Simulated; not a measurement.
Computed with DFT PBE, scalar-relativistic, plane waves, PAW.

Cutoff 420 eV; k points 4×4×4 on the computed 18-atom cell (Γ-centred); Gaussian smearing, width 0.02 eV; no spin polarisation.

Structure with the computed forces (eV/Å) in the last three columns:

```xyz
18
Lattice="8.5659 -4.2550 -0.1102 8.3308 3.7885 -0.0036 -0.0579 0.1077 8.4105" Properties=species:S:1:pos:R:3:forces:R:3 pbc="T T T" pressure_GPa=1.87
Ba    5.8633    1.2545    5.5073    0.0910   -0.1770    0.2480
Ba    6.0289   -1.4866    2.7941   -0.4500   -0.1190   -0.0940
Ba    5.8782    2.5525    1.3531   -0.1030   -0.1410    0.0810
Ba    5.9795   -2.7119    6.9816    0.2100   -0.1560   -0.2680
Ba   10.9862   -1.6193    2.7358   -0.1510    0.3320   -0.0500
Ba   10.8778    1.1110    5.5517    0.0180   -0.2040   -0.0050
Ba   11.0034   -2.9053    6.8963    0.0160    0.2770    0.0950
Ba   10.8123    2.4096    1.3402    0.1780   -0.0660    0.0460
Ba    0.0151    0.0170    4.1476   -0.1790    0.0780    0.1490
Ba    8.4160   -0.2375   -0.0395    0.1210    0.0450   -0.0570
P    13.5043   -0.3430    4.1644   -0.0210    0.0660   -0.0170
P     5.1370   -0.1560   -0.0216   -0.0710    0.0950   -0.0870
P     3.2487   -0.0247    4.2062    0.1880   -0.0270   -0.2750
P    11.8669   -0.2829   -0.0620   -0.3730   -0.0930    0.1970
P     8.2278    3.0893    7.5671    0.1110   -0.0950   -0.1340
P     8.5908   -3.4520    0.6376    0.0440    0.1170    0.2410
P     8.3393    0.5489    3.4037    0.3460    1.2580   -1.2160
P     8.4125   -0.9220    4.9486    0.0230   -1.1880    1.1470
```

Stress tensor (GPa, compression positive):

```
 0.21  1.24  0.27
 1.24  3.68 -1.09
 0.27 -1.09  1.74
```

Cost: 1 run of about 7 core-minutes, on Arm Neoverse V1 (shared hosts).